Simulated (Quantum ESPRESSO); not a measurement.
SnSb (Stistaite) under changes of volume

One of the cells (28.704 Å³/atom); the others are scaled copies at fixed shape and fractional positions:

```
CELL_PARAMETERS angstrom
2.15341 1.24327 3.57375
-2.15341 1.24327 3.57375
0.00000 -2.48655 3.57375
ATOMIC_POSITIONS crystal
Sb 0.50000 0.50000 0.50000
Sn 0.00000 0.00000 0.00000
```

- Program: Quantum ESPRESSO 7.5
- Functional: LDA
- Potentials or basis: PseudoDojo 0.4.1 SR LDA standard
- Cutoff: 1143 eV
- Density cutoff: 4572 eV
- k mesh: 8 × 8 × 8
- Occupations: fermi-dirac, width 0.05 eV
- Spin: no spin polarisation

```csv
volume (Å³/atom),energy over the lowest point (meV/atom),pressure (GPa)
26.982,2.15,1.3
27.556,0.00,-0.1
28.130,2.53,-1.3
28.704,?,?
29.278,19.34,-3.3
29.852,32.70,-4.1
30.426,48.87,-4.9
```

What does the run at 28.704 Å³/atom give?

Energy over the lowest point 9.15 meV/atom; pressure -2.3 GPa.

Worked out: A Birch-Murnaghan fit of order 3 (a polynomial in V^(-2/3)) to the other rows has its minimum at 27.52 Å³/atom with B0 = V·E''(V) = 63 GPa and B' = 5.1 at fixed shape and positions, which overstates the stiffness. It gives 9.13 meV/atom at 28.704 Å³/atom, against the run's 9.15, and -dE/dV = -2.4 GPa, against -2.3.

Energies are extrapolated to zero smearing.

Timing: 7 timed runs behind this (LDA single point; inputs of 2 atoms) took 88 s to 1.9 min of wall time each (median 92 s), on one thread of Arm Neoverse V1. Launch command: `OMP_NUM_THREADS=1 pw.x -in pw.in > pw.out`. The hosts were shared with other jobs.
